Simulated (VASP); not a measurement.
# TaC (Fm-3m) in VASP: a series of runs, part 2 of 2

VASP 6.6.1. Earlier steps stand in the parts before.

**4. Atomic charges, PBE+D3(BJ)+U, spin-orbit coupling, no magnetisation**

Contents of INCAR:

```
SYSTEM = TaC
ALGO     = Fast           ! electronic algorithm
EDIFF    = 1E-6           ! SCF threshold, eV
ENCUT    = 520            ! plane-wave cutoff, eV
GGA      = PE             ! functional
GGA_COMPAT= .FALSE.      
ISIF     = 2              ! what is computed and relaxed
ISMEAR   = -1             ! smearing method
IVDW     = 12             ! dispersion correction
LASPH    = .TRUE.         ! aspherical terms in the spheres
LCHARG   = .FALSE.        ! write CHGCAR
LDAU     = .TRUE.         ! DFT+U
LDAUJ    = 0.5 0        
LDAUL    = 2 -1           ! shell
LDAUPRINT= 1            
LDAUTYPE = 2            
LDAUU    = 6.2 0          ! U, eV
LMAXMIX  = 4              ! l up to which the mixer works
LORBIT   = 11             ! projections on sites
LREAL    = .FALSE.        ! projectors in reciprocal space
LSORBIT  = .TRUE.         ! spin-orbit coupling
LWAVE    = .FALSE.        ! write WAVECAR
MAGMOM   = 0 0 0 0 0 0    ! initial moments
NELM     = 100            ! most SCF steps
PREC     = Accurate       ! precision mode
SIGMA    = 0.1            ! smearing width, eV
```

Contents of KPOINTS:

```
k-points
0
Monkhorst
  7 7 7
  0 0 0
```

Contents of POSCAR:

```
TaC
3.1438
    0.000000000000      0.707106050003      0.707106050003
    0.707106050003      0.000000000000      0.707106050003
    0.707106050003      0.707106050003      0.000000000000
Ta C
1 1
Direct
    0.0000000000      0.0000000000      0.0000000000
    0.5000000000      0.5000000000      0.5000000000
```

Potentials or basis: VASP PAW PBE potentials, release 64 (Ta_pv, C).

On the command line:

```
$ cat potpaw_PBE.64/Ta_pv/POTCAR potpaw_PBE.64/C/POTCAR > POTCAR
$ mpirun -np 1 vasp_ncl > vasp.out
```

OUTCAR:

```text
SYSTEM = TaC
   EDIFF = 1E-6
   ENCUT = 520
   GGA = PE
   ISIF = 2
   ISMEAR = -1
   IVDW = 12
   LASPH = .TRUE.
   LORBIT = 11
   LREAL = .FALSE.
   LSORBIT = .TRUE.
   NELM = 100
   PREC = Accurate
 IVDW          = 12

 ion  position               nearest neighbor table
   1  0.000  0.000  0.000-   2 2.22   2 2.22   2 2.22   2 2.22   2 2.22   2 2.22
   2  0.500  0.500  0.500-   1 2.22   1 2.22   1 2.22   1 2.22   1 2.22   1 2.22

  LATTYP: Found a face centered cubic cell.
 ALAT       =     4.4460000000

  Lattice vectors:

 A1 = (   0.0000000000,   2.2230000000,   2.2230000000)
 A2 = (   2.2230000000,   0.0000000000,   2.2230000000)
 A3 = (   2.2230000000,   2.2230000000,   0.0000000000)

[... 816 lines left out ...]
 l=   3
     0.0000000     0.0000000     0.0000000     0.0000000     0.0000000     0.0000000     0.0000000
     0.0000000     0.0000000     0.0000000     0.0000000     0.0000000     0.0000000     0.0000000
     0.0000000     0.0000000     0.0000000     0.0000000     0.0000000     0.0000000     0.0000000
     0.0000000     0.0000000     0.0000000     0.0000000     0.0000000     0.0000000     0.0000000
     0.0000000     0.0000000     0.0000000     0.0000000     0.0000000     0.0000000     0.0000000
     0.0000000     0.0000000     0.0000000     0.0000000     0.0000000     0.0000000     0.0000000
     0.0000000     0.0000000     0.0000000     0.0000000     0.0000000     0.0000000     0.0000000

 total charge

# of ion       s       p       d       tot
------------------------------------------
    1        0.325   6.305   2.184   8.814
    2        0.862   1.635   0.000   2.497
--------------------------------------------------
tot          1.187   7.939   2.184  11.311

 magnetization (x)

# of ion       s       p       d       tot
------------------------------------------
    1       -0.000  -0.000  -0.000  -0.000
    2       -0.000   0.000   0.000   0.000
--------------------------------------------------
tot         -0.000   0.000  -0.000  -0.000

 magnetization (y)

# of ion       s       p       d       tot
------------------------------------------
    1       -0.000   0.000   0.000  -0.000
    2       -0.000   0.000   0.000   0.000
--------------------------------------------------
tot         -0.000   0.000   0.000   0.000

 magnetization (z)

# of ion       s       p       d       tot
------------------------------------------
    1       -0.000   0.000  -0.000  -0.000
    2       -0.000  -0.000   0.000  -0.000
--------------------------------------------------
tot         -0.000   0.000  -0.000  -0.000
```

OSZICAR:

```text
N       E                     dE             d eps       ncg     rms          rms(c)
DAV:   1     0.117462580015E+03    0.11746E+03   -0.80331E+03   880   0.141E+03
DAV:   2    -0.165535959153E+02   -0.13402E+03   -0.12850E+03  1002   0.394E+02
DAV:   3    -0.220723142781E+02   -0.55187E+01   -0.54115E+01  1104   0.730E+01
DAV:   4    -0.221620166952E+02   -0.89702E-01   -0.88941E-01  1052   0.903E+00
DAV:   5    -0.221637298463E+02   -0.17132E-02   -0.17115E-02  1078   0.104E+00    0.246E+01
RMM:   6    -0.176867313171E+02    0.44770E+01   -0.13047E+01  1075   0.251E+01    0.939E+00
RMM:   7    -0.178071539875E+02   -0.12042E+00   -0.27272E+00  1128   0.113E+01    0.442E+00
RMM:   8    -0.177811403465E+02    0.26014E-01   -0.29946E-01  1072   0.413E+00    0.124E+00
RMM:   9    -0.177718538724E+02    0.92865E-02   -0.75380E-02  1141   0.183E+00    0.385E-01
RMM:  10    -0.177742579610E+02   -0.24041E-02   -0.32796E-02  1192   0.108E+00    0.236E-01
RMM:  11    -0.177740699803E+02    0.18798E-03   -0.53082E-03  1099   0.690E-01    0.137E-01
RMM:  12    -0.177742149852E+02   -0.14500E-03   -0.10564E-03  1150   0.258E-01    0.369E-02
RMM:  13    -0.177742507325E+02   -0.35747E-04   -0.23786E-04  1225   0.106E-01    0.297E-02
RMM:  14    -0.177742512141E+02   -0.48165E-06   -0.41251E-05  1192   0.497E-02    0.175E-02
RMM:  15    -0.177742468155E+02    0.43987E-05   -0.20936E-05  1138   0.374E-02    0.170E-03
RMM:  16    -0.177742475510E+02   -0.73549E-06   -0.53255E-06  1021   0.183E-02
   1 F= -.18699874E+02 E0= -.18691279E+02  d E =-.171907E-01  mag=     0.0000    -0.0000     0.0000
```

stdout:

```text
POSCAR found type information on POSCAR TaC
 POSCAR found :  2 types and       2 ions
 scaLAPACK will be used
 LDA part: xc-table for (Slater+PW92), standard interpolation
 POSCAR, INCAR and KPOINTS ok, starting setup
 FFT: planning ... GRIDC
 FFT: planning ... GRID_SOFT
 FFT: planning ... GRID
 WAVECAR not read
 entering main loop
```

Run time: 14 s. Hardware: 1 thread of Intel Xeon 6975P-C (Granite Rapids), shared host; peak memory 0.21 GiB.

What came out:

```yaml
Free_energy: -18.6999 eV
Pressure: 18.2 GPa
Valence_electrons_inside_the_program's_atomic_spheres: Ta 8.81; C 2.50
Dispersion_energy_per_atom: -0.463 eV
```

Caveat: the U is typed as a test and isn't derived for this compound.

**5. Single point, RPBE+D3, spin-orbit coupling, no magnetisation (volume scaled by 0.8)**

Contents of INCAR:

```
SYSTEM = TaC
  PREC = Accurate
  ENCUT = 520
  EDIFF = 1E-6
  ISMEAR = -5
  SIGMA = 0.05
  LREAL = .False.
  LASPH = .True.
  NELM = 60
  ALGO = Normal
  ISIF = 2
  LWAVE = .False.
  LCHARG = .True.
  MAGMOM = 0 0 0 0 0 0
  LORBIT = 11
  LSORBIT = .True.
  GGA_COMPAT = .False.
  LMAXMIX = 4
  GGA = RP
  IVDW = 11
  LVHAR = .True.
  KSPACING = 0.4
```

Contents of POSCAR:

```
TaC
2.9184
    0.000000000000      0.707117048862      0.707117048862
    0.707117048862      0.000000000000      0.707117048862
    0.707117048862      0.707117048862      0.000000000000
Ta C
1 1
Direct
    0.0000000000      0.0000000000      0.0000000000
    0.5000000000      0.5000000000      0.5000000000
```

Potentials or basis: VASP PAW PBE potentials, release 64 (Ta_pv, C).

On the command line:

```
$ cat potpaw_PBE.64/Ta_pv/POTCAR potpaw_PBE.64/C/POTCAR > POTCAR
$ mpirun -np 1 vasp_ncl > vasp.out
```

OUTCAR:

```text
SYSTEM = TaC
   PREC = Accurate
   ENCUT = 520
   EDIFF = 1E-6
   ISMEAR = -5
   LREAL = .False.
   LASPH = .True.
   NELM = 60
   ISIF = 2
   LORBIT = 11
   LSORBIT = .True.
   GGA = RP
   IVDW = 11
 IVDW          = 11

 ion  position               nearest neighbor table
   1  0.000  0.000  0.000-   2 2.06   2 2.06   2 2.06   2 2.06   2 2.06   2 2.06
   2  0.500  0.500  0.500-   1 2.06   1 2.06   1 2.06   1 2.06   1 2.06   1 2.06

  LATTYP: Found a face centered cubic cell.
 ALAT       =     4.1273007908

  Lattice vectors:

 A1 = (   0.0000000000,   2.0636503954,   2.0636503954)
 A2 = (   2.0636503954,   0.0000000000,   2.0636503954)
 A3 = (   2.0636503954,   2.0636503954,   0.0000000000)

Analysis of symmetry for initial positions (statically):
=====================================================================
 Subroutine PRICEL returns:
 Original cell was already a primitive cell.

 Routine SETGRP: Setting up the symmetry group for a
 face centered cubic supercell.

 Subroutine GETGRP returns: Found 48 space group operations
 (whereof 48 operations were pure point group operations)
 out of a pool of 48 trial point group operations.

The static configuration has the point symmetry O_h .

Analysis of symmetry for dynamics (positions and initial velocities):
=====================================================================
 Subroutine PRICEL returns:
 Original cell was already a primitive cell.

 Routine SETGRP: Setting up the symmetry group for a
 face centered cubic supercell.

 Subroutine GETGRP returns: Found 48 space group operations
 (whereof 48 operations were pure point group operations)
 out of a pool of 48 trial point group operations.

The dynamic configuration has the point symmetry O_h .

Analysis of structural, dynamic, and magnetic symmetry:
=====================================================================
 Subroutine PRICEL returns:
 Original cell was already a primitive cell.

 Routine SETGRP: Setting up the symmetry group for a
 face centered cubic supercell.

 Subroutine GETGRP returns: Found 48 space group operations
 (whereof 48 operations were pure point group operations)
 out of a pool of 48 trial point group operations.

The overall configuration has the point symmetry O_h .

 Subroutine INISYM returns: Found 48 space group operations
 (whereof 48 operations are pure point group operations),
 and found     1 'primitive' translations

----------------------------------------------------------------------------------------

                                     Primitive cell

  volume of cell :      17.5767

  direct lattice vectors                    reciprocal lattice vectors
     0.000000000  2.063650395  2.063650395    -0.242289101  0.242289101  0.242289101
     2.063650395  0.000000000  2.063650395     0.242289101 -0.242289101  0.242289101
     2.063650395  2.063650395  0.000000000     0.242289101  0.242289101 -0.242289101

  length of vectors
     2.918442377  2.918442377  2.918442377     0.419657034  0.419657034  0.419657034
[... 127 lines left out ...]
  free energy    TOTEN  =       -20.05677360 eV

  energy without entropy =      -20.05677360  energy(sigma->0) =      -20.05677360

 E-fermi :  11.1211     XC(G=0): -14.4186

 val. band max:       10.6475589283   @ k =  -0.4286   0.4286   0.1429
 cond. band min:      10.9167418112   @ k =  -0.4286   0.2857   0.0000
 fundamental gap:      0.2691828829
 Fermi energy:        11.1210568280

 k-point     1 :       0.0000    0.0000    0.0000
  band No.  band energies     occupation
      1     -28.7982      1.00000
      2     -28.7982      1.00000
      3     -20.8752      1.00000
      4     -20.8752      1.00000
      5     -20.8752      1.00000
      6     -20.8752      1.00000
[... 489 lines left out ...]
     21      18.8808      0.00000
     22      18.8808      0.00000

------------------------ aborting loop because EDIFF is reached ----------------------------------------

 Edisp (eV)   -1.30391

 E8    (eV) :    -0.4118

  FORCE on cell =-STRESS in cart. coord.  units (eV):
  Direction    XX          YY          ZZ          XY          YZ          ZX
  --------------------------------------------------------------------------------------
  -------------------------------------------------------------------------------------
  Total      13.62387    13.62387    13.62387    -0.00000     0.00000     0.00000
  in kB    1241.86036  1241.86036  1241.86036    -0.00000     0.00000     0.00000
  external pressure =     1241.86 kB  Pullay stress =        0.00 kB

 VOLUME and BASIS-vectors are now :
 -----------------------------------------------------------------------------
  energy-cutoff  :      520.00
  volume of cell :       17.58
      direct lattice vectors                 reciprocal lattice vectors
     0.000000000  2.063650395  2.063650395    -0.242289101  0.242289101  0.242289101
     2.063650395  0.000000000  2.063650395     0.242289101 -0.242289101  0.242289101
     2.063650395  2.063650395  0.000000000     0.242289101  0.242289101 -0.242289101

 POSITION                                       TOTAL-FORCE (eV/Angst)
 -----------------------------------------------------------------------------------
      0.00000      0.00000      0.00000         0.000000     -0.000000      0.000000
      2.06365      2.06365      2.06365        -0.000000      0.000000     -0.000000
 -----------------------------------------------------------------------------------
    total drift:                                0.000000     -0.000000     -0.000000

  FREE ENERGIE OF THE ION-ELECTRON SYSTEM (eV)
  ---------------------------------------------------
  free  energy   TOTEN  =       -21.3606856601 eV

  energy  without entropy=      -21.3606856601  energy(sigma->0) =      -21.36068566

 Spin-Orbit-Coupling matrix elements

 Ion:    1  E_soc:     -1.2735340
 l=   1
     0.0000000    -0.2000384    -0.2000384
    -0.2000384     0.0000000    -0.2000384
    -0.2000384    -0.2000384     0.0000000
 l=   2
     0.0000000    -0.0022890     0.0000000    -0.0022890    -0.0099283
    -0.0022890     0.0000000    -0.0074462    -0.0022890    -0.0024821
     0.0000000    -0.0074462     0.0000000    -0.0074462     0.0000000
    -0.0022890    -0.0022890    -0.0074462     0.0000000    -0.0024821
    -0.0099283    -0.0024821     0.0000000    -0.0024821     0.0000000
 l=   3
     0.0000000     0.0000000     0.0000000     0.0000000     0.0000000     0.0000000     0.0000000
     0.0000000     0.0000000     0.0000000     0.0000000     0.0000000     0.0000000     0.0000000
     0.0000000     0.0000000     0.0000000     0.0000000     0.0000000     0.0000000     0.0000000
     0.0000000     0.0000000     0.0000000     0.0000000     0.0000000     0.0000000     0.0000000
     0.0000000     0.0000000     0.0000000     0.0000000     0.0000000     0.0000000     0.0000000
     0.0000000     0.0000000     0.0000000     0.0000000     0.0000000     0.0000000     0.0000000
     0.0000000     0.0000000     0.0000000     0.0000000     0.0000000     0.0000000     0.0000000

 Ion:    2  E_soc:     -0.0002298
 l=   1
     0.0000000    -0.0000383    -0.0000383
    -0.0000383     0.0000000    -0.0000383
    -0.0000383    -0.0000383     0.0000000
 l=   2
     0.0000000     0.0000000     0.0000000     0.0000000     0.0000000
     0.0000000     0.0000000     0.0000000     0.0000000     0.0000000
     0.0000000     0.0000000     0.0000000     0.0000000     0.0000000
     0.0000000     0.0000000     0.0000000     0.0000000     0.0000000
     0.0000000     0.0000000     0.0000000     0.0000000     0.0000000
 l=   3
     0.0000000     0.0000000     0.0000000     0.0000000     0.0000000     0.0000000     0.0000000
     0.0000000     0.0000000     0.0000000     0.0000000     0.0000000     0.0000000     0.0000000
     0.0000000     0.0000000     0.0000000     0.0000000     0.0000000     0.0000000     0.0000000
     0.0000000     0.0000000     0.0000000     0.0000000     0.0000000     0.0000000     0.0000000
     0.0000000     0.0000000     0.0000000     0.0000000     0.0000000     0.0000000     0.0000000
     0.0000000     0.0000000     0.0000000     0.0000000     0.0000000     0.0000000     0.0000000
     0.0000000     0.0000000     0.0000000     0.0000000     0.0000000     0.0000000     0.0000000

 total charge

# of ion       s       p       d       tot
------------------------------------------
    1        0.378   6.445   2.823   9.646
    2        0.922   1.766   0.000   2.688
--------------------------------------------------
tot          1.300   8.211   2.823  12.335

 magnetization (x)

# of ion       s       p       d       tot
------------------------------------------
    1        0.000   0.000   0.000   0.000
    2        0.000  -0.000   0.000  -0.000
--------------------------------------------------
tot          0.000  -0.000   0.000  -0.000

 magnetization (y)

# of ion       s       p       d       tot
------------------------------------------
    1        0.000   0.000  -0.000   0.000
    2        0.000   0.000   0.000   0.000
--------------------------------------------------
tot          0.000   0.000  -0.000   0.000

 magnetization (z)

# of ion       s       p       d       tot
------------------------------------------
    1       -0.000   0.000   0.000   0.000
    2        0.000  -0.000   0.000  -0.000
--------------------------------------------------
tot         -0.000  -0.000   0.000  -0.000
```

OSZICAR:

```text
N       E                     dE             d eps       ncg     rms          rms(c)
DAV:   1     0.122384917321E+03    0.12238E+03   -0.82261E+03   880   0.146E+03
DAV:   2    -0.181389248945E+02   -0.14052E+03   -0.13501E+03  1058   0.417E+02
DAV:   3    -0.234117577503E+02   -0.52728E+01   -0.51847E+01  1116   0.738E+01
DAV:   4    -0.234734305031E+02   -0.61673E-01   -0.58044E-01   988   0.755E+00
DAV:   5    -0.234743804159E+02   -0.94991E-03   -0.95041E-03  1092   0.788E-01    0.392E+01
DAV:   6    -0.201135254445E+02    0.33609E+01   -0.11808E+01   936   0.323E+01    0.168E+01
DAV:   7    -0.200804788336E+02    0.33047E-01   -0.36879E-01  1000   0.619E+00    0.844E+00
DAV:   8    -0.200574357738E+02    0.23043E-01   -0.24576E-02   952   0.137E+00    0.741E-01
DAV:   9    -0.200568133442E+02    0.62243E-03   -0.12664E-03  1082   0.314E-01    0.186E-01
DAV:  10    -0.200567607632E+02    0.52581E-04   -0.52467E-04   952   0.173E-01    0.731E-02
DAV:  11    -0.200567791741E+02   -0.18411E-04   -0.10210E-04   990   0.120E-01    0.117E-02
DAV:  12    -0.200567759771E+02    0.31970E-05   -0.37102E-06   978   0.239E-02    0.423E-03
DAV:  13    -0.200567735453E+02    0.24317E-05   -0.15857E-06   860   0.143E-02    0.257E-03
DAV:  14    -0.200567736007E+02   -0.55415E-07   -0.66804E-08   488   0.292E-03
   1 F= -.21360686E+02 E0= -.21360686E+02  d E =0.000000E+00  mag=    -0.0000     0.0000    -0.0000
```

stdout:

```text
POSCAR found type information on POSCAR TaC
 POSCAR found :  2 types and       2 ions
 scaLAPACK will be used
 -----------------------------------------------------------------------------
|                                                                             |
[... 24 lines left out ...]
|     occupations, so forces and stress will be inaccurate. We suggest        |
|     using a different smearing scheme ISMEAR = 1 or 2 for metals in         |
|     relaxations.                                                            |
|                                                                             |
 -----------------------------------------------------------------------------
```

Wall time 11 s (1 thread of Intel Xeon 6975P-C (Granite Rapids), shared host); peak memory 0.21 GiB.

These settings aren't checked as converged (typed here: KSPACING = 0.4): the numbers below hold their error.

Results:

* Free energy: -21.3607 eV
* Pressure: 124.2 GPa
* Valence electrons inside the program's atomic spheres: Ta 9.65; C 2.69
* Dispersion energy per atom: -0.652 eV

Caveat: the PAW data sets were made with another functional, which shifts forces and pressure a little.
